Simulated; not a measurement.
**MgTe: strain energy, fitted**

MgTe, P6_3/mmc, a = 4.234 Å, c = 6.878 Å. This isn't the usual stable structure of the compound. The program: PBE, PAW, 420 eV, Γ-centred 6×6×4 mesh on 4 atoms, Gaussian smearing 0.02 eV; no spin polarisation. Series: uniaxial strain along c, with a, b and atoms relaxed; x is the strain in per cent. y is the free energy over the unstrained cell, V0 = 26.702 Å³/atom.

| x (%) | y (meV/atom) |
| --- | --- |
| -3.0 | 6.01 |
| -2.0 | 2.65 |
| -1.0 | 0.65 |
| 0.0 | 0.00 |
| 1.0 | 0.67 |
| 2.0 | ? |
| 3.0 | 5.83 |

Problem. Fit y = c2 x² + c3 x³ to the other rows, turn c2 into a modulus, and predict the missing energy.

Solution. Least squares on the rows shown. y = 0.6576 x² − 0.003278 x³. In eV per unit strain² c2 is 6.576; this is Young's modulus along the axis (E = ½ Y V0 ε²): 2 × 6.576 × 160.2 / (26.702) = 79 GPa. At x = 2.0 the fit asked for gives 2.60 meV/atom. The run gave 2.62 meV/atom, so the fit is 0.02 meV/atom too low, a small miss on the scale of the series.

Run times: 14 of the runs behind this (inputs of 4 atoms) took 2.1 to 22 s of wall time each (median 12 s), on one thread of Arm Neoverse V2 or Intel Xeon 6975P-C (Granite Rapids). The hosts were shared, so the times are rough. The program was a development build.
